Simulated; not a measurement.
# Ir: energy and stress against strain

Aim: for Ir, strain the cell along the Voigt pattern (0, 0, 1, 0, 0, 0).

Program: an electronic-structure code. Level of theory: DFT r2SCAN, scalar-relativistic, plane waves, PAW. These are calculated values, not measurements.

**What is known from experiment.**

Iridium (fcc metal, Fm-3m): electronic spectra and dielectric response

Iridium is a face-centred cubic metal held together largely by a broad, partly filled 5d band that crosses the Fermi level, so its low-energy optical response joins free-carrier and interband parts. Reflectivity of a sputtered polycrystalline film on oxidised silicon at room temperature, analysed by Kramers–Kronig transformation and Drude–Lorentz fitting, gives a bound-charge dielectric constant at zero frequency of 48 ± 10 [3]. This excludes the Drude term and corresponds to the interband part of a calculated response. Because the crystal is cubic, the film gives the same optical information as a single crystal [3]. The interband absorption peaks include those at 1.0, 1.9, 3.1 and 4.2 eV; they are assigned to transitions from occupied to empty 5d bands with the help of a calculated density of states [3].

Valence-band photoemission on iridium powder places the d-band centre at −3.99 eV relative to the Fermi level [4]. The spectrum samples occupied states only, so a centre taken over the whole d band would lie higher.

The empty 5d states appear at the L₃ edge. The fitted white-line maximum of a powder at room temperature is at 11218.1 ± 0.1 eV [1], while the first derivative for a metal foil gives a threshold of 11215.8 eV [2]. The two mark different points of the edge and need not coincide.

For the metallic component of the 4f₇/₂ and 4f₅/₂ core levels, photoemission gives about 61.0 and 64.0 eV in an anodised Ir(Ni) film on glassy carbon [5], and 60.8 and 63.8 eV in a partly oxidised film grown by atomic layer deposition on NiO/Ni/ZrO₂/n-Si [6]. The spin-orbit splitting is 3.0 eV in both.

Sources

[1] "Spin-Orbit Coupling in Iridium-Based 5d Compounds Probed by X-ray Absorption Spectroscopy" (2012, arXiv:1205.6540)
[2] "Iridium Single Atoms to Nanoparticles: Nurturing the Local Synergy with Cobalt‐Oxide Supported Palladium Nanoparticles for Oxygen Reduction Reaction" (2024, doi:10.1002/advs.202404076)
[3] "Dielectric constants of Ir, Ru, Pt, and IrO2: Contributions from bound charges" (2006, arXiv:cond-mat/0607027)
[4] "Sub-10-nm-sized Au@AuxIr1−x metal-core/alloy-shell nanoparticles as highly durable catalysts for acidic water splitting" (2024, doi:10.1093/nsr/nwae056)
[5] "Oxygen Evolution Reaction at IrO2/Ir(Ni) Film Electrodes Prepared by Galvanic Replacement and Anodization: Effect of Precursor Ni Film Thickness" (2019, doi:10.3390/molecules24112095)
[6] "Atomically dispersed iridium catalysts on silicon photoanode for efficient photoelectrochemical water splitting" (2023, doi:10.1038/s41467-023-36335-0)

This is context; the session makes no direct comparison.

## 1. The starting structure

The structure is cubic, space group Fm-3m (No. 225). Conventional cell: a = 3.839 Å, b = 3.839 Å, c = 3.839 Å, α = 90.00°, β = 90.00°, γ = 90.00°. Around Ir (site symmetry m-3m) lie 12 Ir at 2.71 Å.

Coordinates:

```
CELL_PARAMETERS angstrom
0.00000 1.91970 1.91970
1.91970 0.00000 1.91970
1.91970 1.91970 0.00000
ATOMIC_POSITIONS crystal
Ir 0.00000 0.00000 0.00000
```

No relaxation comes first: the listed cell is the starting point.

## 2. Zero of energy

Reference values: F = -11948.7249 eV; pressure 1.58 GPa; largest force 0.000 eV/Å; gap on the mesh none (metal). It was computed beforehand with the settings of the runs below.

## 3. The scan: energy and stress against strain

The cell is strained by ε times the Voigt pattern (0, 0, 1, 0, 0, 0) (xx, yy, zz, yz, xz, xy; engineering shear), with fractional coordinates fixed (clamped ions). The stress on the pattern is the sum of the stress components weighted by it, tension positive.

## 4. ε = -0.1500

File input.yaml:

```yaml
crystal:
  lattice:
    - [0.0, 1.9197, 1.631745]
    - [1.9197, 0.0, 1.631745]
    - [1.9197, 1.9197, 0.0]
  atoms:
    - { symbol: Ir, position: [0.0, 0.0, 0.0] }
basis:
  ecutwfc: 500
kpoints:
  mp_grid: { grid: [22, 22, 22] }
hamiltonian:
  xc: r2scan
scf:
  occupations: { method: gaussian, width: 0.15 }
output:
  forces: true
  stress: true
  eigenvalues: true
```

The run is started by

```bash
dft run input.yaml --threads 1 --pin off --max-ram 2560MiB --backend cpu --events-out ev --progress --plain --runs-dir out
```

Output, shortened:

```text
Warning: RAYON_NUM_THREADS=1 ignored (pool sized by the plan → 1); use --threads N
[...]
Pseudopotentials: kind: paw
Pseudopotential: Ir, paw, valence charge 17, recommended cutoff 500 eV (meta_gga), Ir.paw
Functional definition: r2SCAN
[...]
Crystal: 1 atoms, lattice volume = 12.027 Å³
Basis set: ecut = 500 eV, 305 PW (Γ), exchange–correlation on 80×80×80 points (64 copies of the dense FFT grid, shifted against one another)
Bands: 13, of which v1, the nominal top of the filled ones, is band 9 counted from 1 (8 counted from 0)
Symmetry: 16 space group operations
Space group: I4/mmm (ITA 139), of the structure as read, at distance tolerance 2.3e-5 Å
k-points: 834 of 10648
[...]
SCF iter   1: F=—  HF=-11947.794408 eV  |F-HF|=—  |Δ(HF+E_count)|=         —  Δρ=1.46e-2  dr2=9.84e-3  dr2_τ=7.82e-2  ethr=1.77e-3  ⟨swp⟩=5.1  Hψ=61604  notcnv=0
[...]
SCF iter   6: F=-11947.841482 eV  HF=-11947.841482 eV  |F-HF|=2.00e-10  |Δ(HF+E_count)|=   1.49e-8  Δρ=1.81e-6  dr2=2.03e-10  dr2_τ=9.25e-11  ethr=7.71e-11  ⟨swp⟩=3.3  Hψ=40893  notcnv=0
[...]
SCF converged after 6 iterations
Free energy (F): -11947.841482 eV
[...]
E sigma→0 (E₀):  -11947.836834 eV
Entropy (-TS):   -0.009294 eV (-9.294 meV/atom)
Fermi energy:    31.158103 eV
[...]
--- Forces (eV/Å), atoms counted from 1 ---
  atom   1  Ir     0.00000000     0.00000000     0.00000000
[...]
--- Stress (GPa, compression-positive) ---
       77.095209       0.000000       0.000000
        0.000000      77.095209       0.000000
        0.000000       0.000000     149.213207
  P = ⅓ Tr σ = 101.1345 GPa (1011.345 kbar)
--- Band table (eV; the first three rows and the last of 834) ---
  k-point 0: bands = ["-64.1749", "-19.8214", "-19.8214", "-19.6728", "17.9542", "25.6464", "25.6464", "27.8419", "27.9806", "30.8487", "45.4472", "49.5399", "49.5399"]
[...]
```

Run time: 7.5 s. Hardware: 1 thread of Intel Xeon 6975P-C (Granite Rapids), shared host; peak memory 0.48 GiB.

## 5. ε = 0.1125

Changes to input.yaml since step 4:

```diff
@@ -2,4 +2,4 @@
   lattice:
-    - [0.0, 1.9197, 1.631745]
-    - [1.9197, 0.0, 1.631745]
+    - [0.0, 1.9197, 2.13566625]
+    - [1.9197, 0.0, 2.13566625]
     - [1.9197, 1.9197, 0.0]
```

The run is started by

```bash
dft run input.yaml --threads 1 --pin off --max-ram 2560MiB --backend cpu --events-out ev --progress --plain --runs-dir out
```

Output, shortened:

```text
[...]
SCF converged after 6 iterations
Free energy (F): -11948.462109 eV
[...]
E sigma→0 (E₀):  -11948.455796 eV
Entropy (-TS):   -0.012624 eV (-12.624 meV/atom)
Fermi energy:    22.260863 eV
[...]
--- Forces (eV/Å), atoms counted from 1 ---
  atom   1  Ir    -0.00000000     0.00000000    -0.00000000
[...]
--- Stress (GPa, compression-positive) ---
      -17.518798       0.000000      -0.000000
        0.000000     -17.518798      -0.000000
       -0.000000      -0.000000     -47.231148
  P = ⅓ Tr σ = -27.4229 GPa (-274.229 kbar)
--- Band table (eV; the first three rows and the last of 834) ---
  k-point 0: bands = ["-72.3106", "-28.2991", "-28.2082", "-28.2082", "11.9217", "18.0588", "19.4235", "19.4235", "20.2646", "21.9746", "37.0219", "40.2612", "42.9881"]
[...]
```

It took 9.2 s on 1 thread of Intel Xeon 6975P-C (Granite Rapids), shared host; peak memory 0.56 GiB.

## 6. At ε = -0.0750

Changes to input.yaml since step 5:

```diff
@@ -2,4 +2,4 @@
   lattice:
-    - [0.0, 1.9197, 2.13566625]
-    - [1.9197, 0.0, 2.13566625]
+    - [0.0, 1.9197, 1.7757225]
+    - [1.9197, 0.0, 1.7757225]
     - [1.9197, 1.9197, 0.0]
```

The run is started by

```bash
dft run input.yaml --threads 1 --pin off --max-ram 2560MiB --backend cpu --events-out ev --progress --plain --runs-dir out
```

Output, shortened:

```text
[...]
SCF converged after 6 iterations
Free energy (F): -11948.527806 eV
[...]
E sigma→0 (E₀):  -11948.522676 eV
Entropy (-TS):   -0.010260 eV (-10.260 meV/atom)
Fermi energy:    28.155302 eV
[...]
--- Forces (eV/Å), atoms counted from 1 ---
  atom   1  Ir     0.00000000     0.00000000     0.00000000
[...]
--- Stress (GPa, compression-positive) ---
       28.024138       0.000000       0.000000
        0.000000      28.024138       0.000000
        0.000000      -0.000000      62.393863
  P = ⅓ Tr σ = 39.4807 GPa (394.807 kbar)
--- Band table (eV; the first three rows and the last of 834) ---
  k-point 0: bands = ["-66.9814", "-22.7394", "-22.7394", "-22.6648", "15.8330", "23.3799", "23.3799", "24.4778", "25.9892", "27.4359", "42.2990", "47.4911", "47.4911"]
[...]
```

Wall time 7.7 s (1 thread of Intel Xeon 6975P-C (Granite Rapids), shared host); peak memory 0.51 GiB.

## 7. At ε = 0.0375

Changes to input.yaml since step 6:

```diff
@@ -2,4 +2,4 @@
   lattice:
-    - [0.0, 1.9197, 1.7757225]
-    - [1.9197, 0.0, 1.7757225]
+    - [0.0, 1.9197, 1.99168875]
+    - [1.9197, 0.0, 1.99168875]
     - [1.9197, 1.9197, 0.0]
```

The run is started by

```bash
dft run input.yaml --threads 1 --pin off --max-ram 2560MiB --backend cpu --events-out ev --progress --plain --runs-dir out
```

Output, shortened:

```text
[...]
SCF converged after 6 iterations
Free energy (F): -11948.693646 eV
[...]
E sigma→0 (E₀):  -11948.687531 eV
Entropy (-TS):   -0.012229 eV (-12.229 meV/atom)
Fermi energy:    24.374905 eV
[...]
--- Forces (eV/Å), atoms counted from 1 ---
  atom   1  Ir     0.00000000     0.00000000     0.00000000
[...]
--- Stress (GPa, compression-positive) ---
       -6.741997       0.000000       0.000000
        0.000000      -6.741997       0.000000
        0.000000       0.000000     -19.600159
  P = ⅓ Tr σ = -11.0281 GPa (-110.281 kbar)
--- Band table (eV; the first three rows and the last of 834) ---
  k-point 0: bands = ["-70.4219", "-26.3121", "-26.2780", "-26.2780", "13.2927", "20.3024", "20.7950", "20.7950", "22.8494", "23.4857", "38.7931", "43.6245", "44.7318"]
[...]
```

Wall time 8.8 s (1 thread of Intel Xeon 6975P-C (Granite Rapids), shared host); peak memory 0.55 GiB.

## 8. ε = 0.1500

Changes to input.yaml since step 7:

```diff
@@ -2,4 +2,4 @@
   lattice:
-    - [0.0, 1.9197, 1.99168875]
-    - [1.9197, 0.0, 1.99168875]
+    - [0.0, 1.9197, 2.207655]
+    - [1.9197, 0.0, 2.207655]
     - [1.9197, 1.9197, 0.0]
```

The run is started by

```bash
dft run input.yaml --threads 1 --pin off --max-ram 2560MiB --backend cpu --events-out ev --progress --plain --runs-dir out
```

Output, shortened:

```text
Warning: RAYON_NUM_THREADS=1 ignored (pool sized by the plan → 1); use --threads N
[...]
[... 3 set-up lines as earlier in the session ...]
[...]
Crystal: 1 atoms, lattice volume = 16.272 Å³
Basis set: ecut = 500 eV, 413 PW (Γ), exchange–correlation on 96×96×80 points (64 copies of the dense FFT grid, shifted against one another)
Bands: 13, of which v1, the nominal top of the filled ones, is band 9 counted from 1 (8 counted from 0)
[... 1 set-up line as earlier in the session ...]
Space group: I4/mmm (ITA 139), of the structure as read, at distance tolerance 2.5e-5 Å
k-points: 834 of 10648
[...]
SCF iter   1: F=—  HF=-11948.272888 eV  |F-HF|=—  |Δ(HF+E_count)|=         —  Δρ=1.10e-2  dr2=6.74e-3  dr2_τ=2.22e-2  ethr=1.77e-3  ⟨swp⟩=5.0  Hψ=62075  notcnv=0
[...]
SCF iter   6: F=-11948.292413 eV  HF=-11948.292413 eV  |F-HF|=3.57e-8  |Δ(HF+E_count)|=   5.61e-7  Δρ=1.88e-5  dr2=2.76e-8  dr2_τ=2.80e-9  ethr=5.88e-10  ⟨swp⟩=5.4  Hψ=46506  notcnv=0
[...]
SCF converged after 6 iterations
Free energy (F): -11948.292413 eV
[...]
E sigma→0 (E₀):  -11948.285341 eV
Entropy (-TS):   -0.014144 eV (-14.144 meV/atom)
Fermi energy:    21.313533 eV
[...]
--- Forces (eV/Å), atoms counted from 1 ---
  atom   1  Ir    -0.00000000    -0.00000000    -0.00000000
[...]
--- Stress (GPa, compression-positive) ---
      -21.230542       0.000000      -0.000000
        0.000000     -21.230542      -0.000000
       -0.000000      -0.000000     -54.573353
  P = ⅓ Tr σ = -32.3448 GPa (-323.448 kbar)
--- Band table (eV; the first three rows and the last of 834) ---
  k-point 0: bands = ["-73.1562", "-29.1802", "-29.0725", "-29.0725", "11.3126", "17.0614", "18.8112", "18.8112", "19.1153", "21.2620", "36.2633", "38.8141", "42.1306"]
[...]
```

Run time: 9.9 s. Hardware: 1 thread of Intel Xeon 6975P-C (Granite Rapids), shared host; peak memory 0.57 GiB.

## 9. ε = -0.1125

Changes to input.yaml since step 8:

```diff
@@ -2,4 +2,4 @@
   lattice:
-    - [0.0, 1.9197, 2.207655]
-    - [1.9197, 0.0, 2.207655]
+    - [0.0, 1.9197, 1.70373375]
+    - [1.9197, 0.0, 1.70373375]
     - [1.9197, 1.9197, 0.0]
```

The run is started by

```bash
dft run input.yaml --threads 1 --pin off --max-ram 2560MiB --backend cpu --events-out ev --progress --plain --runs-dir out
```

Output, shortened:

```text
[...]
SCF converged after 6 iterations
Free energy (F): -11948.256424 eV
[...]
E sigma→0 (E₀):  -11948.251511 eV
Entropy (-TS):   -0.009825 eV (-9.825 meV/atom)
Fermi energy:    29.606605 eV
[...]
--- Forces (eV/Å), atoms counted from 1 ---
  atom   1  Ir     0.00000000     0.00000000     0.00000000
[...]
--- Stress (GPa, compression-positive) ---
       48.850857       0.000000       0.000000
        0.000000      48.850857      -0.000000
        0.000000       0.000000     102.513431
  P = ⅓ Tr σ = 66.7384 GPa (667.384 kbar)
--- Band table (eV; the first three rows and the last of 834) ---
  k-point 0: bands = ["-65.6350", "-21.3437", "-21.3437", "-21.2315", "16.8434", "24.4451", "24.4451", "26.1454", "26.8957", "29.1214", "43.7737", "48.4850", "48.4850"]
[...]
```

Wall time 7.6 s (1 thread of Intel Xeon 6975P-C (Granite Rapids), shared host); peak memory 0.51 GiB.

## 10. ε = 0.0750

Changes to input.yaml since step 9:

```diff
@@ -2,4 +2,4 @@
   lattice:
-    - [0.0, 1.9197, 1.70373375]
-    - [1.9197, 0.0, 1.70373375]
+    - [0.0, 1.9197, 2.0636775]
+    - [1.9197, 0.0, 2.0636775]
     - [1.9197, 1.9197, 0.0]
```

The run is started by

```bash
dft run input.yaml --threads 1 --pin off --max-ram 2560MiB --backend cpu --events-out ev --progress --plain --runs-dir out
```

Output, shortened:

```text
Warning: RAYON_NUM_THREADS=1 ignored (pool sized by the plan → 1); use --threads N
[...]
[... 3 set-up lines as earlier in the session ...]
[...]
Crystal: 1 atoms, lattice volume = 15.210 Å³
Basis set: ecut = 500 eV, 371 PW (Γ), exchange–correlation on 96×96×80 points (64 copies of the dense FFT grid, shifted against one another)
Bands: 13, of which v1, the nominal top of the filled ones, is band 9 counted from 1 (8 counted from 0)
[... 2 set-up lines as earlier in the session ...]
k-points: 834 of 10648
[...]
SCF iter   1: F=—  HF=-11948.577546 eV  |F-HF|=—  |Δ(HF+E_count)|=         —  Δρ=1.10e-2  dr2=6.95e-3  dr2_τ=2.86e-2  ethr=1.77e-3  ⟨swp⟩=5.0  Hψ=61580  notcnv=0
[...]
SCF iter   6: F=-11948.600666 eV  HF=-11948.600666 eV  |F-HF|=2.27e-8  |Δ(HF+E_count)|=   2.51e-7  Δρ=1.89e-5  dr2=3.44e-8  dr2_τ=2.28e-9  ethr=5.88e-10  ⟨swp⟩=5.7  Hψ=45787  notcnv=0
[...]
SCF converged after 6 iterations
Free energy (F): -11948.600666 eV
[...]
E sigma→0 (E₀):  -11948.594539 eV
Entropy (-TS):   -0.012254 eV (-12.254 meV/atom)
Fermi energy:    23.279043 eV
[...]
--- Forces (eV/Å), atoms counted from 1 ---
  atom   1  Ir     0.00000000     0.00000000     0.00000000
[...]
--- Stress (GPa, compression-positive) ---
      -12.863470       0.000000       0.000000
        0.000000     -12.863470       0.000000
        0.000000      -0.000000     -35.735685
  P = ⅓ Tr σ = -20.4875 GPa (-204.875 kbar)
--- Band table (eV; the first three rows and the last of 834) ---
  k-point 0: bands = ["-71.4009", "-27.3445", "-27.2791", "-27.2791", "12.5798", "19.1355", "20.0823", "20.0823", "21.5087", "22.7157", "37.8613", "41.8516", "43.8542"]
[...]
```

Wall time 9.4 s (1 thread of Intel Xeon 6975P-C (Granite Rapids), shared host); peak memory 0.55 GiB.

## 11. At ε = -0.0375

Changes to input.yaml since step 10:

```diff
@@ -2,4 +2,4 @@
   lattice:
-    - [0.0, 1.9197, 2.0636775]
-    - [1.9197, 0.0, 2.0636775]
+    - [0.0, 1.9197, 1.84771125]
+    - [1.9197, 0.0, 1.84771125]
     - [1.9197, 1.9197, 0.0]
```

The run is started by

```bash
dft run input.yaml --threads 1 --pin off --max-ram 2560MiB --backend cpu --events-out ev --progress --plain --runs-dir out
```

Output, shortened:

```text
[...]
SCF converged after 6 iterations
Free energy (F): -11948.676708 eV
[...]
E sigma→0 (E₀):  -11948.671209 eV
Entropy (-TS):   -0.010997 eV (-10.997 meV/atom)
Fermi energy:    26.806333 eV
[...]
--- Forces (eV/Å), atoms counted from 1 ---
  atom   1  Ir     0.00000000     0.00000000    -0.00000000
[...]
--- Stress (GPa, compression-positive) ---
       12.848900       0.000000       0.000000
        0.000000      12.848900       0.000000
        0.000000      -0.000000      28.639608
  P = ⅓ Tr σ = 18.1125 GPa (181.125 kbar)
--- Band table (eV; the first three rows and the last of 834) ---
  k-point 0: bands = ["-68.2219", "-24.0192", "-24.0192", "-23.9831", "14.9110", "22.4285", "22.4285", "22.9593", "25.1206", "25.8183", "40.9931", "46.5421", "46.5421"]
[...]
```

It took 8 s on 1 thread of Intel Xeon 6975P-C (Granite Rapids), shared host; peak memory 0.5 GiB.

## 12. Point ε = 0.1312

Changes to input.yaml since step 11:

```diff
@@ -2,4 +2,4 @@
   lattice:
-    - [0.0, 1.9197, 1.84771125]
-    - [1.9197, 0.0, 1.84771125]
+    - [0.0, 1.9197, 2.17156464]
+    - [1.9197, 0.0, 2.17156464]
     - [1.9197, 1.9197, 0.0]
```

The run is started by

```bash
dft run input.yaml --threads 1 --pin off --max-ram 2560MiB --backend cpu --events-out ev --progress --plain --runs-dir out
```

Output, shortened:

```text
Warning: RAYON_NUM_THREADS=1 ignored (pool sized by the plan → 1); use --threads N
[...]
[... 3 set-up lines as earlier in the session ...]
[...]
Crystal: 1 atoms, lattice volume = 16.006 Å³
Basis set: ecut = 500 eV, 411 PW (Γ), exchange–correlation on 96×96×80 points (64 copies of the dense FFT grid, shifted against one another)
Bands: 13, of which v1, the nominal top of the filled ones, is band 9 counted from 1 (8 counted from 0)
[... 2 set-up lines as earlier in the session ...]
k-points: 834 of 10648
[...]
SCF iter   1: F=—  HF=-11948.360031 eV  |F-HF|=—  |Δ(HF+E_count)|=         —  Δρ=1.10e-2  dr2=6.67e-3  dr2_τ=2.37e-2  ethr=1.77e-3  ⟨swp⟩=5.0  Hψ=61860  notcnv=0
[...]
SCF iter   6: F=-11948.380525 eV  HF=-11948.380525 eV  |F-HF|=3.67e-8  |Δ(HF+E_count)|=   4.66e-7  Δρ=2.10e-5  dr2=3.91e-8  dr2_τ=3.03e-9  ethr=5.88e-10  ⟨swp⟩=5.5  Hψ=46389  notcnv=0
[...]
SCF converged after 6 iterations
Free energy (F): -11948.380525 eV
[...]
E sigma→0 (E₀):  -11948.373927 eV
Entropy (-TS):   -0.013197 eV (-13.197 meV/atom)
Fermi energy:    21.780143 eV
[...]
--- Forces (eV/Å), atoms counted from 1 ---
  atom   1  Ir    -0.00000000     0.00000000     0.00000000
[...]
--- Stress (GPa, compression-positive) ---
      -19.448161       0.000000       0.000000
        0.000000     -19.448161       0.000000
        0.000000       0.000000     -51.404857
  P = ⅓ Tr σ = -30.1004 GPa (-301.004 kbar)
--- Band table (eV; the first three rows and the last of 834) ---
  k-point 0: bands = ["-72.7400", "-28.7477", "-28.6468", "-28.6468", "11.6122", "17.5522", "19.1127", "19.1127", "19.6797", "21.6158", "36.6342", "39.5239", "42.5596"]
[...]
```

Wall time 9.4 s (1 thread of Intel Xeon 6975P-C (Granite Rapids), shared host); peak memory 0.57 GiB.

## 13. Results of the scan

The scan, with free energies counted from the undisturbed cell:

| ε | ΔE (meV/atom) | stress on the pattern (GPa) | pressure (GPa) |
| --- | --- | --- | --- |
| -0.1500 | 883.4 | -149.21 | 101.1 |
| -0.1125 | 468.5 | -102.51 | 66.7 |
| -0.0750 | 197.1 | -62.39 | 39.5 |
| -0.0375 | 48.2 | -28.64 | 18.1 |
| 0.0000 | 0.0 | -1.58 | 1.6 |
| 0.0375 | 31.3 | 19.60 | -11.0 |
| 0.0750 | 124.2 | 35.74 | -20.5 |
| 0.1125 | 262.8 | 47.23 | -27.4 |
| 0.1312 | 344.4 | 51.40 | -30.1 |
| 0.1500 | 432.5 | 54.57 | -32.3 |

## 14. Results

| quantity | value |
| --- | --- |
| slope of the stress at ε = 0, over ±0.0375 | 643 GPa |

**Reading.** From the stress slope, C33 is about 643 GPa with the ions clamped. The step is wide, so higher orders mix in. The reference stands under 1.6 GPa, so this is no zero-stress constant. The undisturbed cell stays the lowest of the sampled points. Compression costs more than tension: 883.4 against 432.5 meV/atom at the ends. Spin-orbit coupling is left out for Ir.
